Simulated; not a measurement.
**Relativistic treatment of ZrOs**

```xyz
2
Lattice="3.2765 0.0000 0.0000 0.0000 3.2765 0.0000 0.0000 0.0000 3.2765" Properties=species:S:1:pos:R:3 pbc="T T T"
Zr    1.6382    1.6382    1.6382
Os    0.0000    0.0000    0.0000
```

Atoms are numbered in the order listed.

The conventional cell has a = 3.276 Å, b = 3.276 Å, c = 3.276 Å, α = 90.00°, β = 90.00°, γ = 90.00°. Zr (atom 1) has 8 Os at 2.84 Å as nearest neighbours. Around Os (atom 2) lie 8 Zr at 2.84 Å.

The cell is the one relaxed in the Materials Project (mp-11541), not relaxed further here; entries there can be hypothetical.

One fixed cell is solved with PBE by all-electron LAPW under different relativistic treatments. Pressure is positive in compression.

Sampling and basis: a Γ-centred 11×11×11 k mesh, Fermi–Dirac smearing of 0.05 eV, basis error target 0.25 meV/atom, no spin polarisation.

| setting | P (GPa) |
| --- | --- |
| scalar-relativistic | 1.15 |
| non-relativistic | ? |
| with spin–orbit coupling | ? |
| scalar-relativistic, point nuclei | 1.13 |

Problem. What belongs in the row "with spin–orbit coupling", column "P (GPa)"?

Solution. 1.55.

Problem. Give the missing entry: row "non-relativistic", column "P (GPa)".

Solution. 10.26.

Time and hardware: 4 timed runs behind this (inputs of 2 atoms) took 26 s to 6.1 min of wall time each, on one thread (processor not recorded). The program was a development build.
